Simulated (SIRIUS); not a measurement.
# NbTe (Cm) in SIRIUS: single point with PBE

Aim: the single point of NbTe with PBE.

Program: SIRIUS 7.10.0. These are calculated values, not measurements. Logs are shortened: lines on timing, memory, paths and dates and some standing lists are left out, and cuts for length are marked. The log counts tension as positive stress, the text compression.

## Step 1: The cell of the first run

The typed cell holds 2 atoms: a = 3.703 Å, b = 3.703 Å, c = 3.694 Å, α = 90.00°, β = 90.00°, γ = 120.00°.

The cell comes from a database or a generator and needn't be the stable form of this composition.

## Step 2: Single point, PBE (atoms moved at random, drawn with an rms of 0.05 Å)

sirius.json reads:

```json
{
  "control": {
    "processing_unit": "cpu",
    "verbosity": 2,
    "num_bands_to_print": 23,
    "print_forces": true,
    "print_stress": true
  },
  "parameters": {
    "electronic_structure_method": "pseudopotential",
    "xc_functionals": ["XC_GGA_X_PBE", "XC_GGA_C_PBE"],
    "gk_cutoff": 9.1,
    "pw_cutoff": 18.2,
    "ngridk": [8, 8, 7],
    "shiftk": [0, 0, 0],
    "smearing": "fermi_dirac",
    "smearing_width": 0.0018374661,
    "num_bands": 23,
    "num_mag_dims": 0,
    "num_dft_iter": 100,
    "energy_tol": 1e-08,
    "density_tol": 1e-06
  },
  "iterative_solver": {
    "type": "davidson",
    "min_tolerance": 1e-09,
    "tolerance_scale": [0.1, 0.25]
  },
  "mixer": {
    "type": "anderson",
    "beta": 0.7,
    "max_history": 8
  },
  "settings": {
    "tol_ne": 1e-10,
    "pseudo_grid_cutoff": 6.5
  },
  "unit_cell": {
    "lattice_vectors": [
      [6.997607437178, 0.0, 0.0],
      [-3.498803718589, 6.060105806385, 0.0],
      [0.0, 0.0, 6.98104703658]
    ],
    "atom_coordinate_units": "lattice",
    "atom_types": ["Te", "Nb"],
    "atom_files": {
      "Nb": "Nb.json",
      "Te": "Te.json"
    },
    "atoms": {
      "Te": [
        [0.665362, 0.329518, -0.005636]
      ],
      "Nb": [
        [0.000673, -0.002715, 0.506854]
      ]
    }
  }
}
```

Potentials or basis: PseudoDojo 0.4.1 PBE standard (scalar relativistic).

Launch:

```sh
$ upf_to_json Nb.upf
$ upf_to_json Te.upf
$ OMP_NUM_THREADS=1 sirius.scf --input=sirius.json --output=out.json --task=0
```

The log of the run:

```text
[info] SIRIUS version : 7.10.0
[info] number of MPI ranks           : 1
[info] MPI grid                      : 1 1
[info] maximum number of OMP threads : 1
[fft] FFT context for density and potential
[fft] =====================================
[fft]   comm size                             : 1
[fft]   plane wave cutoff                     : 18.2
[fft]   grid size                             : 45 45 45   total : 91125
[fft]   grid limits                           : -22 22   -22 22   -22 22
[fft]   number of G-vectors within the cutoff : 15078
[fft]   local number of G-vectors             : 15078
[fft]   number of G-shells                    : 1540
[fft] FFT context for coarse grid
[fft] =====================================
[fft]   comm size                             : 1
[fft]   plane wave cutoff                     : 18.2
[fft]   grid size                             : 45 45 45   total : 91125
[fft]   grid limits                           : -22 22   -22 22   -22 22
[fft]   number of G-vectors within the cutoff : 15078
[fft]   local number of G-vectors             : 15078
[fft]   number of G-shells                    : 1540
[unit cell] lattice vectors
[unit cell]   a1 :       6.9976074372      0.0000000000      0.0000000000
[unit cell]   a2 :      -3.4988037186      6.0601058064      0.0000000000
[unit cell]   a3 :       0.0000000000      0.0000000000      6.9810470366
[unit cell] reciprocal lattice vectors
[unit cell]   b1 :       0.8979048001      0.5184055780     -0.0000000000
[unit cell]   b2 :       0.0000000000      1.0368111561      0.0000000000
[unit cell]   b3 :       0.0000000000     -0.0000000000      0.9000348048
[unit cell] unit cell volume :       296.03996628 [a.u.^3]
[unit cell] 1/sqrt(omega)    :         0.05811990
[unit cell] MT volume        :         0.00000000 ( 0.00%)
[unit cell] IT volume        :       296.03996628 (100.00%)
[unit cell] number of atom types : 2
[unit cell] type id : 0 symbol : Te mt_radius :  12.930000 num_atoms : 1
[unit cell] type id : 1 symbol : Nb mt_radius :  16.790000 num_atoms : 1
[unit cell] total number of atoms : 2
[unit cell] number of symmetry classes : 2
[unit cell] number of PAW atoms : 0
[unit cell] atom id  type id  class id             position                      vector_field
[unit cell] ------------------------------------------------------------------------------------------
[unit cell]      0        0        0      0.66536   0.32952  -0.00564      0.00000   0.00000   0.00000
[unit cell]      1        1        1      0.00067  -0.00271   0.50685      0.00000   0.00000   0.00000
[unit cell] atom id         position (Cartesian, a.u.)
[unit cell] ---------------------------------------------
[unit cell]      0       3.503023    1.996914   -0.039345
[unit cell]      1       0.014209   -0.016453    3.538372
[unit cell] class id : 0 atom id : 0
[unit cell] class id : 1 atom id : 1
[unit cell] minimum bond length:     5.273342
[unit cell] total number of pseudo wave-functions: 19
[sym] space group number   : 1
[... 318 lines left out ...]
[find] Total energy                   :    -167.15309455 (Ha),    -334.30618910 (Ry)
[find] Free energy (E-TS)             :    -167.15352045 (Ha),    -334.30704089 (Ry)
[find] band gap (eV)                  :       0.00000000
[find] Efermi                         :       0.59550849
[find] iteration : 10, RMS : 4.661761033390e-08, energy difference : 1.714823838483e-09
[find] Hartree energy of density residual : 3.289997382165e-13
[find] bands are converged : false
[find] iterative solver converged : true
[find] converged after 11 SCF iterations!
[find] Charges and magnetic moments
[find] --------------------------------------------------------------------------------
[find] total charge          : 29.000000
[find] Energy
[find] --------------------------------------------------------------------------------
[find] valence_eval_sum               :      -9.97048997
[find] <rho|V^{XC}>                   :     -25.02502345
[find] <rho|E^{XC}>                   :     -37.75955924
[find] <mag|B^{XC}>                   :       0.00000000
[find] <rho|V^{H}>                    :      62.03343423
[find] one-electron contribution      :     -46.97890075 (Ha),     -93.95780150 (Ry)
[find] hartree contribution           :      31.01671711
[find] xc contribution                :     -37.75955924
[find] ewald contribution             :    -113.43135423
[find] PAW contribution               :       0.00000000
[find] smearing (-TS)                 :      -0.00042590
[find] SCF correction                 :       0.00000256
[find] Total energy                   :    -167.15309455 (Ha),    -334.30618910 (Ry)
[find] Free energy (E-TS)             :    -167.15352045 (Ha),    -334.30704089 (Ry)
[find] band gap (eV)                  :       0.00000000
[find] Efermi                         :       0.59550849
[ground_state] === stress tensor components [kbar] ===
[ground_state] === stress_kin ===
[ground_state] -50049.627346    1.497259   -0.209920
[ground_state]     1.497259-50051.627174   -0.139907
[ground_state]    -0.209920   -0.139907-49762.463544
[ground_state] === stress_har ===
[ground_state] -8821.852942  -49.647776   -1.558047
[ground_state]   -49.647776-8755.526973   -1.037484
[ground_state]    -1.558047   -1.037484-13247.620330
[ground_state] === stress_ewald ===
[ground_state] 40267.775743  -94.546161   -3.902949
[ground_state]   -94.54616140394.075442   -2.598291
[ground_state]    -3.902949   -2.59829132068.374552
[ground_state] === stress_vloc ===
[ground_state]  -172.127900  142.256710    5.361529
[ground_state]   142.256710 -362.168485    3.569745
[ground_state]     5.361529    3.56974512201.429677
[ground_state] === stress_xc ===
[ground_state] -12272.612276   -0.101059   -0.008083
[ground_state]    -0.101059-12272.477259   -0.005384
[ground_state]    -0.008083   -0.005384-12278.801539
[ground_state] === stress_core ===
[ground_state] 20644.887964   -0.010624    0.000552
[ground_state]    -0.01062420644.902107    0.000367
[ground_state]     0.000552    0.00036720643.313367
[ground_state] === stress_nonloc ===
[ground_state] 10406.008357   -0.693512   -0.022067
[ground_state]    -0.69351210406.935067   -0.014653
[ground_state]    -0.022067   -0.01465310371.640060
[ground_state] === stress_us_nl ===
[ground_state] 10406.008357   -0.693512   -0.022067
[ground_state]    -0.69351210406.935067   -0.014653
[ground_state]    -0.022067   -0.01465310371.640060
[ground_state] === stress_total ===
[ground_state]     2.451600   -1.245163   -0.338986
[ground_state]    -1.245163    4.112726   -0.225608
[ground_state]    -0.338986   -0.225608   -4.127757
[ground_state] ==== total Forces in Ha/bohr =====
[ground_state] atom:    0, force:       0.0009899      0.0006594      0.0087724
[ground_state] atom:    1, force:      -0.0009897     -0.0006594     -0.0087753
[ground_state] ==== ultrasoft contribution from Qij =====
[ground_state] atom:    0, force:       0.0000000      0.0000000      0.0000000
[ground_state] atom:    1, force:       0.0000000      0.0000000      0.0000000
[ground_state] ==== non-local contribution from Beta-projector =====
[ground_state] atom:    0, force:       0.0007720      0.0005149      0.0059097
[ground_state] atom:    1, force:       0.0003543      0.0002362      0.0055680
[ground_state] ==== contribution from local potential =====
[ground_state] atom:    0, force:      -0.0209683     -0.0139627     -0.4001633
[ground_state] atom:    1, force:       0.0199249      0.0132668      0.3892566
[ground_state] ==== contribution from core density =====
[ground_state] atom:    0, force:      -0.0000232     -0.0000156      0.0003313
[ground_state] atom:    1, force:      -0.0000594     -0.0000396     -0.0009050
[ground_state] ==== Ewald forces from ions =====
[ground_state] atom:    0, force:       0.0212094      0.0141227      0.4026937
[ground_state] atom:    1, force:      -0.0212094     -0.0141227     -0.4026937
[~DFT_ground_state] local op. applied: 134285
[~DFT_ground_state] evp. work count: 23030.8
[~DFT_ground_state] number of iterative solver steps: 8263
```

Run time: 7.5 min. Hardware: 1 thread of Arm Neoverse V1, shared host; peak memory 1.7 GiB.

Results:

- Free energy: -4548.4790 eV
- Pressure: -0.1 GPa
- Largest force: 0.455 eV/Å
- Band gap on the k mesh: none (metal or under the smearing width)

Forces on the atoms (eV/Å):
```
Te   0.051  0.034  0.451
Nb  -0.051 -0.034 -0.451
```

Stress tensor (GPa, compression positive):
```
-0.25  0.12  0.03
 0.12 -0.41  0.02
 0.03  0.02  0.41
```

The run has no spin-orbit coupling, so splittings on Te are missing.
